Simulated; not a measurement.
Crystal: TlCrTe2.

```
Tl Te Cr
1.0
     4.10983    0.00000    0.00000
    -2.05492    3.55922    0.00000
     0.00000    0.00000    7.94888
Tl Te Cr
1 2 1
Direct
  0.00000 0.00000 0.00000
  0.33333 0.66667 0.31670
  0.66667 0.33333 0.68330
  0.00000 0.00000 0.50000
```

The cell comes from a database or a generator and needn't be the stable form of this composition.

Below is the output of the program for this cell. Logs are shortened: lines on timing, memory, paths and dates and some standing lists are left out, and cuts for length are marked.

```text
Warning: output.stress: scf.convergence.dr2_threshold = 1e-7 eV (the SCF's general default) is looser than the 4e-10 eV advised for a printed stress (1e-10 eV for each atom of the cell: 4). What an SCF threshold leaves in a stress goes as its square root, and in the free energy as the threshold itself, and one threshold admits the most on a small cell: of the crystals measured, under no hybrid functional and no lock of the moments, on runs that ended without the residual-converged pass, on stresses that held no estimate of that error, the worst erred by over 100 MPa in a component at 1e-7 eV an atom and by under 5 at 1e-10. Set scf.convergence.dr2_threshold to 4e-10 eV or tighter. The threshold is an SCF's pass mark: one that does not reach it within its budget of iterations ends unconverged, or closes short of it on a stop that the run arms, and scf.convergence.dr2_threshold's page says what that costs each kind of run
Warning: RAYON_NUM_THREADS=2 ignored (pool sized by the plan → 2); use --threads N
Engine: dft, aarch64-unknown-linux-gnu
Pseudopotentials: kind: paw
Pseudopotential: Tl, paw, valence charge 13, recommended cutoff 420 eV (normal), Tl.paw
Pseudopotential: Te, paw, valence charge 16, recommended cutoff 420 eV (normal), Te.paw
Pseudopotential: Cr, paw, valence charge 14, recommended cutoff 420 eV (normal), Cr.paw
Functional definition: PBE
  parameter kappa = 0.804
  parameter beta = 0.06672455060314922
  exchange = pbe_x(kappa = kappa, mu = beta*pi^2/3)
  correlation = pbe_c(beta = beta)
Crystal: 4 atoms, lattice volume = 116.275 Å³
Basis set: ecut = 420 eV, 2259 PW (Γ), exchange–correlation on 60×60×108 points (8 copies of the dense FFT grid, shifted against one another)
Bands: 36, of which v1, the nominal top of the filled ones, is band 30 counted from 1 (29 counted from 0)
Symmetry: 12 space group operations
Space group: P-3m1 (ITA 164), of the structure as read, at distance tolerance 4.9e-5 Å
Magnetic group: BNS 164.85 (UNI 1315), of the structure as read, at distance tolerance 4.9e-5 Å
k-points: 17 of 108
Non-local potential: Tl, projectors of the file, l = 0: 2, l = 1: 2, l = 2: 2, l = 3: 1
Non-local potential: Te, projectors of the file, l = 0: 2, l = 1: 2, l = 2: 2, l = 3: 2
[... 44 lines left out ...]
Fermi energy:    9.525013 (↑ 9.257839, ↓ 9.792186) eV
--- Per-component energies (eV) ---
  E_band       = -783.859309
  E_kinetic    = 1033.323435
  E_local      = -5856.595834  (includes V_loc(G=0)·N_el)
  E_nonlocal   = -220.476615
  E_hartree    = 3029.530411
  E_xc         = -616.932968
  E_vxc        = -525.501627  (∫ρ·V_xc dr)
  E_paw        = -20685.125566  (= ΣΔE_a)
  E_vpaw       = -1273.659233  (= ΣTr[D̂ρ^β])
  E_aug_tail   = 0.000033  (compensation charges beyond the density's cutoff)
  E_ewald      = -5465.522521
  E_smearing   = -0.018059  (= −TS)
  E_closure    = 0.000000  (closes the sum)
  Σ components = -28781.817682   (vs F -28781.817682, Δ=0.00e0)
--- Forces (eV/Å), atoms counted from 1 ---
  atom   1  Tl     0.00000000     0.00000000     0.00000000
  atom   2  Te     0.00000000    -0.00000000     0.37277625
  atom   3  Te    -0.00000000     0.00000000    -0.37277625
  atom   4  Cr    -0.00000000     0.00000000     0.00000000
  max |Σ_I F_I| component: 1.16e-18 eV/Å
--- Stress (GPa, compression-positive) ---
       -1.852160      -0.000000      -0.000000
       -0.000000      -1.852160      -0.000000
       -0.000000       0.000000      -1.009184
  P = ⅓ Tr σ = -1.5712 GPa (-15.712 kbar)
--- Band table (eV; the first three rows and the last of 34) ---
  k-point 0 ↑: bands = ["-62.6584", "-34.2683", "-34.2683", "-33.5249", "-27.2623", "-27.2623", "-27.2596", "-27.2592", "-27.2577", "-27.2577", "-27.2427", "-27.2427", "-27.2408", "-27.2408", "-2.8399", "-2.0809", "-2.0809", "-2.0218", "-1.9914", "-1.9914", "-1.5008", "2.2141", "6.7948", "6.7948", "7.0288", "7.8555", "8.1796", "8.1796", "9.1408", "9.1408", "9.9772", "11.3296", "11.3296", "12.9541", "14.3503", "14.3503"]
  k-point 1 ↑: bands = ["-62.6584", "-34.2684", "-34.2684", "-33.5249", "-27.2623", "-27.2623", "-27.2596", "-27.2593", "-27.2577", "-27.2577", "-27.2427", "-27.2427", "-27.2408", "-27.2408", "-2.7439", "-2.0825", "-2.0809", "-2.0809", "-1.9913", "-1.9913", "-1.6423", "2.7511", "5.4049", "6.7814", "6.7814", "8.1734", "8.1734", "9.2078", "9.2078", "9.6119", "10.0023", "11.2714", "11.2714", "12.6678", "13.4076", "14.3383"]
  k-point 2 ↑: bands = ["-62.6584", "-34.2690", "-34.2686", "-33.5249", "-27.2622", "-27.2619", "-27.2597", "-27.2589", "-27.2582", "-27.2579", "-27.2423", "-27.2419", "-27.2410", "-27.2402", "-2.6207", "-2.1152", "-2.0528", "-2.0474", "-1.9958", "-1.9932", "-1.3293", "2.4991", "6.0836", "6.5787", "6.8517", "7.8310", "7.8792", "8.4916", "8.5860", "9.0579", "10.0937", "10.4344", "11.1503", "12.7614", "13.3935", "14.0472"]
  k-point 16 ↓: bands = ["-61.6988", "-33.5576", "-32.8362", "-32.8362", "-27.2774", "-27.2754", "-27.2754", "-27.2718", "-27.2718", "-27.2707", "-27.2494", "-27.2485", "-27.2485", "-27.2473", "-2.1712", "-2.1712", "-2.0337", "-2.0337", "-1.9896", "-1.1932", "-1.1932", "3.6242", "5.1040", "5.4683", "5.4683", "7.2187", "7.2187", "7.5925", "8.7571", "10.0246", "10.0246", "10.6764", "10.6764", "11.7575", "11.7575", "12.3211"]
```

Write the input and the command behind it.

Single point with PBE, collinear spin, ferromagnetic start. The files as run (others can give the same):

input.yaml
```yaml
crystal:
  lattice:
    - [4.1098329924, 0.0, 0.0]
    - [-2.0549164962, 3.5592197767, 0.0]
    - [0.0, 0.0, 7.94888338]
  atoms:
    - { symbol: Tl, position: [0.0, 0.0, 0.0] }
    - { symbol: Te, position: [0.3333333333, 0.6666666667, 0.31669738] }
    - { symbol: Te, position: [0.6666666667, 0.3333333333, 0.68330262] }
    - { symbol: Cr, position: [0.0, 0.0, 0.5], spin: 0.8 }
hamiltonian:
  xc: pbe
  pseudopotentials: { kind: paw }
magnetization:
  spin_polarized: true
  initial_magnetization: 0.8
  spin_locking: { lock_magnetization: hard }
kpoints:
  mp_grid: { grid: [6, 6, 3] }
scf:
  occupations: { method: fermi_dirac, width: 0.05 }
  lower_state_search: "off"
output:
  forces: true
  stress: true
  eigenvalues: true
```

Potentials or basis: built-in PAW.
The run is started by
```bash
$ dft run input.yaml --threads 2 --pin off --max-ram 5632MiB --backend cpu --events-out ev --progress --plain --runs-dir out
```

Caveat: the total moment is fixed, so each spin has its own Fermi level; a cell with one magnetic atom can't hold antiferromagnetic order, which such compounds often take; the thresholds are loose for stress.

The PBE single point behind this (4 atoms in its input) took 11 s on 2 threads of Arm Neoverse V1, with a peak memory of 0.47 GiB. The host was shared with other jobs. The program was a development build.
